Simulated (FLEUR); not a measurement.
# BaF2 (P6_3/mmc) in FLEUR: band structure with r2SCAN

Aim: the band structure of BaF2 with r2SCAN.

All numbers are computed with FLEUR MaX-R8.1 (later development tree); they aren't measurements. Logs are shortened: lines on timing, memory, paths and dates and some standing lists are left out, and cuts for length are marked.

## (1) The crystal as given

It takes space group P6_3/mmc (No. 194, hexagonal). The conventional cell has a = 4.455 Å, b = 4.455 Å, c = 6.217 Å, α = 90.00°, β = 90.00°, γ = 120.00°. Around Ba (site symmetry -6m2) lie 3 F at 2.57 Å. Around F (site symmetry -6m2) lie 3 Ba at 2.57 Å. F (site symmetry -3m) has 6 Ba at 3.01 Å and 8 F at 3.01 to 3.11 Å as nearest neighbours.

The cell comes from a database or a generator and needn't be the stable form of this composition.

## (2) Band structure, r2SCAN

inp.xml reads:

```xml
<?xml version="1.0" encoding="UTF-8" standalone="no"?>
<fleurInput fleurInputVersion="0.39">
   <comment>
      BaF2                                                                                                
   </comment>
   <calculationSetup>
      <cutoffs Kmax="4.1" Gmax="12.7" GmaxXC="12.7" numbands="0"/>
      <scfLoop itmax="80" minDistance="0.0001" maxIterBroyd="30" imix="Anderson" alpha="0.05" precondParam="0.0" spinf="2.0" sdNocoIR="T"/>
      <coreElectrons ctail="F" frcor="F" kcrel="0" coretail_lmax="0"/>
      <xcFunctional name="LibXC" relativisticCorrections="F">
         <LibXCName exchange="mgga_x_r2scan" correlation="mgga_c_r2scan"/>
         <AuxGGA exchange="117" correlation="130"/>
      </xcFunctional>
      <magnetism jspins="1"/>
      <soc l_soc="F" theta="0.0" phi="0.0" spav="F"/>
      <expertModes spex="0" secvar="F"/>
      <geometryOptimization l_f="F" forcealpha="1.0" forcemix="BFGS" epsdisp="0.00001" epsforce="0.00001"/>
      <ldaU l_linMix="F" mixParam="0.05" spinf="1.0"/>
   </calculationSetup>
   <cell>
      <bzIntegration valenceElectrons="68.0" mode="hist" fermiSmearingEnergy="0.00183747">
         <kPointListSelection listName="default-1"/>
         <!-- k-points included here -->
         <xi:include xmlns:xi="http://www.w3.org/2001/XInclude" href="kpts.xml"> </xi:include>
[... 41 lines left out ...]
   </atomSpecies>
   <atomGroups>
      <atomGroup species="Barium (Ba)">
         <relPos label="                   1">-1.000/3.000 1.000/3.000 -1.000/4.000</relPos>
         <relPos label="                   2">1.000/3.000 -1.000/3.000 1.000/4.000</relPos>
         <force calculate="T" relaxXYZ="TTT"/>
      </atomGroup>
      <atomGroup species="Fluorine (F)">
         <relPos label="                   3">1.000/3.000 -1.000/3.000 -1.000/4.000</relPos>
         <relPos label="                   4">-1.000/3.000 1.000/3.000 1.000/4.000</relPos>
         <force calculate="T" relaxXYZ="TTT"/>
      </atomGroup>
      <atomGroup species="Fluorine (F)">
         <relPos label="                   5">.0000000000 .0000000000 .0000000000</relPos>
         <relPos label="                   6">.0000000000 .0000000000 1.000/2.000</relPos>
         <force calculate="T" relaxXYZ="TTT"/>
      </atomGroup>
   </atomGroups>
   <output dos="F" band="F" slice="F">
      <checks vchk="F" cdinf="F"/>
      <bandDOS minEnergy="-.5*Htr" maxEnergy="0.5*Htr" sigma="0.015" storeEVData="T"/>
      <vacuumDOS vacdos="F" integ="F" star="F" nstars="0" locx1="0.0" locy1="0.0" locx2="0.0" locy2="0.0" nstm="0" tworkf="0.0"/>
      <unfoldingBand unfoldBand="F" supercellX="1" supercellY="1" supercellZ="1"/>
      <plotting iplot="0" polar="F">
         <plot TwoD="T" vec1="  1.0  0.0  0.0" vec2="  0.0  1.0  0.0" vec3="  0.0  0.0  1.0" zero="  0.0  0.0  0.0" file="plot"/>
      </plotting>
      <chargeDensitySlicing numkpt="0" minEigenval="0.0" maxEigenval="0.0" nnne="0" pallst="F"/>
      <specialOutput eonly="F"/>
      <moessbauerParams electricFieldGradient="T" isomerShift="T" coreHyperfine="T" valenceHyperfine="T"/>
      <magneticCircularDichroism mcd="F" energyLo="-10.0" energyUp="0.0"/>
   </output>
  <!-- We include the file relax.xml here to enable relaxations (see documentation) -->
  <xi:include xmlns:xi="http://www.w3.org/2001/XInclude" href="relax.xml"> <xi:fallback/> </xi:include>
</fleurInput>
```

crystal.txt reads:

```
BaF2
&input cartesian=F /
4.4553904660  0.0000000000  0.0000000000
-2.2276952330  3.8584813274  0.0000000000
0.0000000000  0.0000000000  6.2166700000
1.8897261246
1.0 1.0 1.0

6
56 0.6666666666  0.3333333332  0.7500000000
56 0.3333333332  0.6666666666  0.2500000000
9 0.3333333332  0.6666666666  0.7500000000
9 0.6666666666  0.3333333332  0.2500000000
9 -0.0000000001  -0.0000000001  0.0000000000
9 -0.0000000001  -0.0000000001  0.5000000000

&kpt div1=7 div2=7 div3=5 gamma=T /
```

inp.xml (bands) reads:

```
<?xml version="1.0" encoding="UTF-8" standalone="no"?>
<fleurInput fleurInputVersion="0.39">
   <comment>
      BaF2                                                                                                
   </comment>
   <calculationSetup>
      <cutoffs Kmax="4.1" Gmax="12.7" GmaxXC="12.7" numbands="0"/>
      <scfLoop itmax="80" minDistance="0.0001" maxIterBroyd="30" imix="Anderson" alpha="0.05" precondParam="0.0" spinf="2.0" sdNocoIR="T"/>
      <coreElectrons ctail="F" frcor="F" kcrel="0" coretail_lmax="0"/>
      <xcFunctional name="LibXC" relativisticCorrections="F">
         <LibXCName exchange="mgga_x_r2scan" correlation="mgga_c_r2scan"/>
         <AuxGGA exchange="117" correlation="130"/>
      </xcFunctional>
      <magnetism jspins="1"/>
      <soc l_soc="F" theta="0.0" phi="0.0" spav="F"/>
      <expertModes spex="0" secvar="F"/>
      <geometryOptimization l_f="F" forcealpha="1.0" forcemix="BFGS" epsdisp="0.00001" epsforce="0.00001"/>
      <ldaU l_linMix="F" mixParam="0.05" spinf="1.0"/>
   </calculationSetup>
   <cell>
      <bzIntegration valenceElectrons="68.0" mode="hist" fermiSmearingEnergy="0.00183747">
         <kPointListSelection listName="path-1"/>
         <!-- k-points included here -->
         <xi:include xmlns:xi="http://www.w3.org/2001/XInclude" href="kpts.xml"> </xi:include>
[... 40 lines left out ...]
      </species>
   </atomSpecies>
   <atomGroups>
      <atomGroup species="Barium (Ba)">
         <relPos label="                   1">-1.000/3.000 1.000/3.000 -1.000/4.000</relPos>
         <relPos label="                   2">1.000/3.000 -1.000/3.000 1.000/4.000</relPos>
         <force calculate="T" relaxXYZ="TTT"/>
      </atomGroup>
      <atomGroup species="Fluorine (F)">
         <relPos label="                   3">1.000/3.000 -1.000/3.000 -1.000/4.000</relPos>
         <relPos label="                   4">-1.000/3.000 1.000/3.000 1.000/4.000</relPos>
         <force calculate="T" relaxXYZ="TTT"/>
      </atomGroup>
      <atomGroup species="Fluorine (F)">
         <relPos label="                   5">.0000000000 .0000000000 .0000000000</relPos>
         <relPos label="                   6">.0000000000 .0000000000 1.000/2.000</relPos>
         <force calculate="T" relaxXYZ="TTT"/>
      </atomGroup>
   </atomGroups>
   <output dos="F" band="T" slice="F">
      <checks vchk="F" cdinf="F"/>
      <bandDOS minEnergy="-.5*Htr" maxEnergy="0.5*Htr" sigma="0.015" storeEVData="T"/>
      <vacuumDOS vacdos="F" integ="F" star="F" nstars="0" locx1="0.0" locy1="0.0" locx2="0.0" locy2="0.0" nstm="0" tworkf="0.0"/>
      <unfoldingBand unfoldBand="F" supercellX="1" supercellY="1" supercellZ="1"/>
      <plotting iplot="0" polar="F">
         <plot TwoD="T" vec1="  1.0  0.0  0.0" vec2="  0.0  1.0  0.0" vec3="  0.0  0.0  1.0" zero="  0.0  0.0  0.0" file="plot"/>
      </plotting>
      <chargeDensitySlicing numkpt="0" minEigenval="0.0" maxEigenval="0.0" nnne="0" pallst="F"/>
      <specialOutput eonly="F"/>
      <moessbauerParams electricFieldGradient="T" isomerShift="T" coreHyperfine="T" valenceHyperfine="T"/>
      <magneticCircularDichroism mcd="F" energyLo="-10.0" energyUp="0.0"/>
   </output>
  <!-- We include the file relax.xml here to enable relaxations (see documentation) -->
  <xi:include xmlns:xi="http://www.w3.org/2001/XInclude" href="relax.xml"> <xi:fallback/> </xi:include>
</fleurInput>
```

Potentials or basis: all-electron, FLAPW.

Command:

```
$ inpgen -f crystal.txt -profile fastHighL
$ # inp.xml edited to the form shown
$ mpirun -n 4 fleur_MPI -pe_per_kpt 1
$ mpirun -n 4 fleur_MPI -pe_per_kpt 1   # second run, on inp.xml (bands)
```

The log of the run:

```text
Welcome to FLEUR        (www.flapw.de)
      MaX-Release 8.1          (www.max-centre.eu)

 func_ids         498         497         498         497
 func_ids         498         497         498         497
 func_ids         498         497         498         497
 func_ids         498         497         498         497
 MetaGGA potential functional detected - V_tau will be computed
 Auxiliary Potential for radial basis: exchange=         117  correlation=         130
 MetaGGA potential functional detected - V_tau will be computed
 Auxiliary Potential for radial basis: exchange=         117  correlation=         130
The functional 'Re-regularized SCAN exchange by Furness et al' is an exchange functional, it belongs to the 'MGGA' family and is defined in the reference(s):
The functional 'Re-regularized SCAN exchange by Furness et al' is an exchange functional, it belongs to the 'MGGA' family and is defined in the reference(s):
[1] J. W. Furness, A. D. Kaplan, J. Ning, J. P. Perdew, and J. Sun.,  J. Phys. Chem. Lett. 11, 8208-8215 (2020)
[2] J. W. Furness, A. D. Kaplan, J. Ning, J. P. Perdew, and J. Sun.,  J. Phys. Chem. Lett. 11, 9248-9248 (2020)
The functional 'Re-regularized SCAN correlation by Furness et al' is a correlation functional, it belongs to the 'MGGA' family and is defined in the reference(s):
[1] J. W. Furness, A. D. Kaplan, J. Ning, J. P. Perdew, and J. Sun.,  J. Phys. Chem. Lett. 11, 8208-8215 (2020)
[2] J. W. Furness, A. D. Kaplan, J. Ning, J. P. Perdew, and J. Sun.,  J. Phys. Chem. Lett. 11, 9248-9248 (2020)
 Using same functional for VXC and EXC
[... 10 lines left out ...]
The functional 'Re-regularized SCAN exchange by Furness et al' is an exchange functional, it belongs to the 'MGGA' family and is defined in the reference(s):
The functional 'Re-regularized SCAN exchange by Furness et al' is an exchange functional, it belongs to the 'MGGA' family and is defined in the reference(s):
[1] J. W. Furness, A. D. Kaplan, J. Ning, J. P. Perdew, and J. Sun.,  J. Phys. Chem. Lett. 11, 8208-8215 (2020)
[2] J. W. Furness, A. D. Kaplan, J. Ning, J. P. Perdew, and J. Sun.,  J. Phys. Chem. Lett. 11, 9248-9248 (2020)
[1] J. W. Furness, A. D. Kaplan, J. Ning, J. P. Perdew, and J. Sun.,  J. Phys. Chem. Lett. 11, 8208-8215 (2020)
[2] J. W. Furness, A. D. Kaplan, J. Ning, J. P. Perdew, and J. Sun.,  J. Phys. Chem. Lett. 11, 9248-9248 (2020)
The functional 'Re-regularized SCAN correlation by Furness et al' is a correlation functional, it belongs to the 'MGGA' family and is defined in the reference(s):
[1] J. W. Furness, A. D. Kaplan, J. Ning, J. P. Perdew, and J. Sun.,  J. Phys. Chem. Lett. 11, 8208-8215 (2020)
[2] J. W. Furness, A. D. Kaplan, J. Ning, J. P. Perdew, and J. Sun.,  J. Phys. Chem. Lett. 11, 9248-9248 (2020)
 Using same functional for VXC and EXC
The functional 'Re-regularized SCAN correlation by Furness et al' is a correlation functional, it belongs to the 'MGGA' family and is defined in the reference(s):
[1] J. W. Furness, A. D. Kaplan, J. Ning, J. P. Perdew, and J. Sun.,  J. Phys. Chem. Lett. 11, 8208-8215 (2020)
[2] J. W. Furness, A. D. Kaplan, J. Ning, J. P. Perdew, and J. Sun.,  J. Phys. Chem. Lett. 11, 9248-9248 (2020)
 Using same functional for VXC and EXC
[... 27 lines left out ...]
 Using same functional for VXC and EXC
 Using auxiliary GGA potential for the first iteration of MetaGGA calculation.
The functional 'Hammer, Hansen, and Norskov' is an exchange functional, it belongs to the 'GGA' family and is defined in the reference(s):
[1] B. Hammer, L. B. Hansen, and J. K. Nørskov.,  Phys. Rev. B 59, 7413 (1999)
The functional 'Perdew, Burke & Ernzerhof' is a correlation functional, it belongs to the 'GGA' family and is defined in the reference(s):
[1] J. P. Perdew, K. Burke, and M. Ernzerhof.,  Phys. Rev. Lett. 77, 3865 (1996)
[2] J. P. Perdew, K. Burke, and M. Ernzerhof.,  Phys. Rev. Lett. 78, 1396 (1997)
 Using same functional for VXC and EXC
 Using auxiliary GGA potential for the first iteration of MetaGGA calculation.
The functional 'Hammer, Hansen, and Norskov' is an exchange functional, it belongs to the 'GGA' family and is defined in the reference(s):
[1] B. Hammer, L. B. Hansen, and J. K. Nørskov.,  Phys. Rev. B 59, 7413 (1999)
The functional 'Perdew, Burke & Ernzerhof' is a correlation functional, it belongs to the 'GGA' family and is defined in the reference(s):
[1] J. P. Perdew, K. Burke, and M. Ernzerhof.,  Phys. Rev. Lett. 77, 3865 (1996)
[2] J. P. Perdew, K. Burke, and M. Ernzerhof.,  Phys. Rev. Lett. 78, 1396 (1997)
 Using same functional for VXC and EXC
 Using auxiliary GGA potential for the first iteration of MetaGGA calculation.
The functional 'Hammer, Hansen, and Norskov' is an exchange functional, it belongs to the 'GGA' family and is defined in the reference(s):
[1] B. Hammer, L. B. Hansen, and J. K. Nørskov.,  Phys. Rev. B 59, 7413 (1999)
The functional 'Perdew, Burke & Ernzerhof' is a correlation functional, it belongs to the 'GGA' family and is defined in the reference(s):
[1] J. P. Perdew, K. Burke, and M. Ernzerhof.,  Phys. Rev. Lett. 77, 3865 (1996)
[2] J. P. Perdew, K. Burke, and M. Ernzerhof.,  Phys. Rev. Lett. 78, 1396 (1997)
 Using same functional for VXC and EXC
 Using auxiliary GGA potential for the first iteration of MetaGGA calculation.
 Reset of history
 Reset of history
 Iteration:     1   Distance:      26.91265490 me/bohr^3
The functional 'Hammer, Hansen, and Norskov' is an exchange functional, it belongs to the 'GGA' family and is defined in the reference(s):
[1] B. Hammer, L. B. Hansen, and J. K. Nørskov.,  Phys. Rev. B 59, 7413 (1999)
The functional 'Perdew, Burke & Ernzerhof' is a correlation functional, it belongs to the 'GGA' family and is defined in the reference(s):
[1] J. P. Perdew, K. Burke, and M. Ernzerhof.,  Phys. Rev. Lett. 77, 3865 (1996)
[2] J. P. Perdew, K. Burke, and M. Ernzerhof.,  Phys. Rev. Lett. 78, 1396 (1997)
 Using same functional for VXC and EXC
The functional 'Hammer, Hansen, and Norskov' is an exchange functional, it belongs to the 'GGA' family and is defined in the reference(s):
[1] B. Hammer, L. B. Hansen, and J. K. Nørskov.,  Phys. Rev. B 59, 7413 (1999)
The functional 'Perdew, Burke & Ernzerhof' is a correlation functional, it belongs to the 'GGA' family and is defined in the reference(s):
[1] J. P. Perdew, K. Burke, and M. Ernzerhof.,  Phys. Rev. Lett. 77, 3865 (1996)
[2] J. P. Perdew, K. Burke, and M. Ernzerhof.,  Phys. Rev. Lett. 78, 1396 (1997)
 Using same functional for VXC and EXC
The functional 'Hammer, Hansen, and Norskov' is an exchange functional, it belongs to the 'GGA' family and is defined in the reference(s):
[1] B. Hammer, L. B. Hansen, and J. K. Nørskov.,  Phys. Rev. B 59, 7413 (1999)
The functional 'Perdew, Burke & Ernzerhof' is a correlation functional, it belongs to the 'GGA' family and is defined in the reference(s):
[1] J. P. Perdew, K. Burke, and M. Ernzerhof.,  Phys. Rev. Lett. 77, 3865 (1996)
[... 395 lines left out ...]
 Using same functional for VXC and EXC
The functional 'Hammer, Hansen, and Norskov' is an exchange functional, it belongs to the 'GGA' family and is defined in the reference(s):
[1] B. Hammer, L. B. Hansen, and J. K. Nørskov.,  Phys. Rev. B 59, 7413 (1999)
The functional 'Perdew, Burke & Ernzerhof' is a correlation functional, it belongs to the 'GGA' family and is defined in the reference(s):
[1] J. P. Perdew, K. Burke, and M. Ernzerhof.,  Phys. Rev. Lett. 77, 3865 (1996)
[2] J. P. Perdew, K. Burke, and M. Ernzerhof.,  Phys. Rev. Lett. 78, 1396 (1997)
 Using same functional for VXC and EXC
The functional 'Hammer, Hansen, and Norskov' is an exchange functional, it belongs to the 'GGA' family and is defined in the reference(s):
[1] B. Hammer, L. B. Hansen, and J. K. Nørskov.,  Phys. Rev. B 59, 7413 (1999)
The functional 'Perdew, Burke & Ernzerhof' is a correlation functional, it belongs to the 'GGA' family and is defined in the reference(s):
[1] J. P. Perdew, K. Burke, and M. Ernzerhof.,  Phys. Rev. Lett. 77, 3865 (1996)
[2] J. P. Perdew, K. Burke, and M. Ernzerhof.,  Phys. Rev. Lett. 78, 1396 (1997)
 Using same functional for VXC and EXC
 Iteration:    18   Distance:       0.00004460 me/bohr^3

 ********************************************************************
 Run finished successfully
 Stop message:
   all done
 ********************************************************************
```

Run time: 61 s. Hardware: 4 MPI ranks of Intel Xeon Platinum 8488C (Sapphire Rapids), shared host.

Results:

* Free energy: -453854.0699 eV
* Band gap on the k mesh: 6.78 eV, indirect (least direct gap 6.79 eV)
* Band gap along the path: 6.68 eV, indirect (least direct gap 6.79 eV)
* Valence electrons inside the program's atomic spheres: Ba 16.96; F 7.10, 7.04 (radii Ba 2.48, F 2.02 bohr)

Levels at the corners of the path, in eV from the valence-band top:
```csv
point,band 30,band 31,band 32,band 33,band 34,band 35,band 36,band 37,band 38,band 39
Γ,-0.84,-0.84,-0.26,-0.26,0.00,6.79,7.55,7.55,8.98,9.09
M,-0.83,-0.78,-0.63,-0.40,-0.13,7.65,7.90,7.92,8.13,9.43
K,-0.60,-0.60,-0.58,-0.58,-0.16,6.68,8.24,8.24,8.52,9.46
Γ,-0.84,-0.84,-0.26,-0.26,0.00,6.79,7.55,7.55,8.98,9.09
A,-0.67,-0.48,-0.48,-0.48,-0.48,8.84,8.84,8.84,8.84,9.24
L,-0.76,-0.54,-0.54,-0.50,-0.50,8.00,8.00,8.97,8.97,9.12
H,-0.62,-0.55,-0.55,-0.52,-0.52,8.25,8.25,8.50,8.50,9.47
A,-0.67,-0.48,-0.48,-0.48,-0.48,8.84,8.84,8.84,8.84,9.24
L,-0.76,-0.54,-0.54,-0.50,-0.50,8.00,8.00,8.97,8.97,9.12
M,-0.83,-0.78,-0.63,-0.40,-0.13,7.65,7.90,7.92,8.13,9.43
K,-0.60,-0.60,-0.58,-0.58,-0.16,6.68,8.24,8.24,8.52,9.46
H,-0.62,-0.55,-0.55,-0.52,-0.52,8.25,8.25,8.50,8.50,9.47
```

Core levels (eV from the Fermi level):
```tsv
atom	levels
1 Ba	1s1/2 -37222.3, 2s1/2 -5873.0, 2p1/2 -5530.9, 2p3/2 -5149.1, 3s1/2 -1232.1, 3p1/2 -1088.6, 3p3/2 -1014.8, 4s1/2 -233.8, 3d3/2 -763.5, 3d5/2 -747.8, 4p1/2 -181.7, 4p3/2 -166.3
2 Ba	1s1/2 -37222.3, 2s1/2 -5873.0, 2p1/2 -5530.9, 2p3/2 -5149.1, 3s1/2 -1232.1, 3p1/2 -1088.6, 3p3/2 -1014.8, 4s1/2 -233.8, 3d3/2 -763.5, 3d5/2 -747.8, 4p1/2 -181.7, 4p3/2 -166.3
3 F	1s1/2 -651.4
4 F	1s1/2 -651.4
5 F	1s1/2 -650.5
6 F	1s1/2 -650.5
```

Caveat: the meta-GGA is that of a development version, with a GGA for the radial functions and cores and without core tails; spin-orbit coupling is left out, which moves the levels of the heavy elements; the mesh misses the band edges, which the band path finds closer together. r2SCAN opens gaps a little over a GGA but as a rule still falls short of measured ones.
